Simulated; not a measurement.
# How much do the gradients of SiC with Mn replacing Si depend on the method?

Cell: a supercell of SiC (space group P6_3mc) built from a COD entry, with the ions relaxed around the defect (PBE).

```xyz
48
Lattice="6.1900 0.0000 0.0000 -3.0950 5.3607 0.0000 0.0000 0.0000 15.1700" Properties=species:S:1:pos:R:3 pbc="T T T"
Si    0.0018   -0.0052    1.8878
Si   -1.5519    2.6857    1.8880
Si    3.0970    0.0020    1.9050
Si    1.5560    2.6860    1.8885
Si    0.0017    0.0019    9.4918
Si   -1.5456    2.6819    9.4918
Si    3.0966    0.0016    9.4534
Si    1.5489    2.6819    9.4918
Si    0.0018    1.7887    4.4202
Si   -1.5433    4.4704    4.4305
Si    3.0968    1.7859    4.4305
Si    1.5469    4.4704    4.4305
Si    1.5404    0.9001   12.0134
Si    0.0015    3.5654   12.0134
Si    4.6526    0.9000   12.0131
Si    3.0966    3.5755   12.0306
Mn    0.0025    1.7894   14.4777
Si   -1.5560    4.4631   14.5584
Si    3.0969    1.8002   14.5584
Si    1.5593    4.4634   14.5583
Si    1.5478    0.8960    6.9476
Si    0.0017    3.5739    6.9476
Si    4.6457    0.8960    6.9477
Si    3.0967    3.5755    6.9515
C     0.0017   -0.0743    0.0417
C    -1.6120    2.7203    0.0419
C     3.0967    0.0017    0.0077
C     1.6159    2.7205    0.0423
C     0.0017    0.0008    7.5827
C    -1.5465    2.6825    7.5827
C     3.0967    0.0017    7.5569
C     1.5500    2.6825    7.5826
C     0.0020    1.7888    2.5427
C    -1.5405    4.4721    2.5598
C     3.0970    1.7829    2.5599
C     1.5444    4.4721    2.5599
C     1.5654    0.8858   10.0888
C     0.0017    3.5942   10.0888
C     4.6279    0.8857   10.0887
C     3.0966    3.5755   10.1168
C     0.0014    1.7884   12.4584
C    -1.5444    4.4698   12.6372
C     3.0966    1.7868   12.6373
C     1.5476    4.4697   12.6373
C     1.5463    0.8969    5.0675
C     0.0018    3.5721    5.0675
C     4.6473    0.8970    5.0675
C     3.0968    3.5756    5.0661
```

Atoms are numbered from 1 in the order listed; like atoms form one site, named after its first atom.

First run. Computed with an electronic-structure code: DFT, PBE, plane waves and PAW, scalar-relativistic, collinear spin, 420 eV cutoff, Γ-centred 4×4×2 k-points, Fermi–Dirac smearing 0.01 eV, cell charge -2. Start moments as typed (μB): 5 on each Mn, none on the rest.

```json
{"site": "Si1", "atom": "1", "V_zz (10²¹ V/m²)": "-2.05", "η": "0.03", "m (μB)": "0.01"}
{"site": "Si4", "atom": "4", "V_zz (10²¹ V/m²)": "-2.04", "η": "0.02", "m (μB)": "0.01"}
{"site": "Si9", "atom": "9", "V_zz (10²¹ V/m²)": "-1.04", "η": "0.00", "m (μB)": "0.00"}
{"site": "Si10", "atom": "10", "V_zz (10²¹ V/m²)": "-0.97", "η": "0.12", "m (μB)": "0.00"}
{"site": "Si13", "atom": "13", "V_zz (10²¹ V/m²)": "-2.01", "η": "0.80", "m (μB)": "0.01"}
{"site": "Si16", "atom": "16", "V_zz (10²¹ V/m²)": "1.33", "η": "0.00", "m (μB)": "0.00"}
{"site": "Mn", "atom": "17", "V_zz (10²¹ V/m²)": "-2.92", "η": "0.01", "m (μB)": "3.02"}
{"site": "Si18", "atom": "18", "V_zz (10²¹ V/m²)": "1.43", "η": "0.35", "m (μB)": "0.01"}
{"site": "Si19", "atom": "19", "V_zz (10²¹ V/m²)": "1.43", "η": "0.36", "m (μB)": "0.01"}
{"site": "C25", "atom": "25", "V_zz (10²¹ V/m²)": "-0.88", "η": "0.37", "m (μB)": "0.00"}
{"site": "C28", "atom": "28", "V_zz (10²¹ V/m²)": "-0.88", "η": "0.37", "m (μB)": "0.00"}
{"site": "C34", "atom": "34", "V_zz (10²¹ V/m²)": "0.10", "η": "0.28", "m (μB)": "0.00"}
{"site": "C35", "atom": "35", "V_zz (10²¹ V/m²)": "0.10", "η": "0.29", "m (μB)": "0.00"}
{"site": "C41", "atom": "41", "V_zz (10²¹ V/m²)": "-1.27", "η": "0.00", "m (μB)": "0.01"}
```

Second run. The same atoms and settings, except that the functional is r2SCAN and the cutoff is 500 eV.

Q: What does the second run give?

A: 

| site | atom | V_zz | η | change of V_zz | m (μB) |
| --- | --- | --- | --- | --- | --- |
| Si1 | 1 | -2.23 | 0.04 | -0.18 | 0.01 |
| Si4 | 4 | -2.23 | 0.04 | -0.19 | 0.01 |
| Si9 | 9 | -1.15 | 0.00 | -0.11 | 0.00 |
| Si10 | 10 | -1.11 | 0.12 | -0.14 | 0.00 |
| Si13 | 13 | -2.16 | 0.81 | -0.15 | 0.01 |
| Si16 | 16 | 1.43 | 0.00 | +0.10 | 0.00 |
| Mn | 17 | -2.14 | 0.01 | +0.78 | 3.30 |
| Si18 | 18 | 1.73 | 0.18 | +0.30 | 0.01 |
| Si19 | 19 | 1.72 | 0.19 | +0.29 | 0.01 |
| C25 | 25 | -1.24 | 0.38 | -0.36 | -0.01 |
| C28 | 28 | -1.23 | 0.38 | -0.35 | -0.01 |
| C34 | 34 | 0.13 | 0.09 | +0.03 | 0.00 |
| C35 | 35 | 0.14 | 0.10 | +0.04 | 0.00 |
| C41 | 41 | -1.50 | 0.00 | -0.23 | 0.00 |

The largest change of V_zz is on Mn, from -2.92 to -2.14. In per cent, |V_zz| changes by +8 to +9 on Si, -27 on Mn (all sites that start above 2). Where |V_zz| stays above 0.1, η moves most on C35, from 0.29 to 0.10. The table leaves out 18 of the 32 sites, with |V_zz| up to 0.73; their tensors move by 0.10 at most along any direction. The statements above cover all sites. The absolute magnetisation of the cell goes from 4.6 to 4.9 μB.

The defect repeats with the cell of 48 atoms, so it feels its images: sites between two images don't show the values beside a lone defect, and zeros or small values of η there can come from the images' arrangement. C and Si carry a gradient in the pure host already, so the values there aren't the defect's effect alone. A uniform background compensates the cell's charge. The defect cell has no gap above 0.1 eV on its mesh, so the values can hang on the smearing and the k-mesh.
For the first run: The centre was started off its lattice site, so that it could distort.
For the second run: The program didn't check the stability of this electronic state in full, so a lower one may lie near.

Of two timed runs behind this (inputs of 48 atoms), the shorter needed 2.8 min of wall time and the longer 4.6 min, on 4 threads of Intel Xeon 6975P-C (Granite Rapids). Launch command: `dft run input.yaml --threads 4 --pin off --max-ram 10240MiB --backend cpu --events-out ev --progress --plain --runs-dir out`. The machines were shared, and the program was a development build.
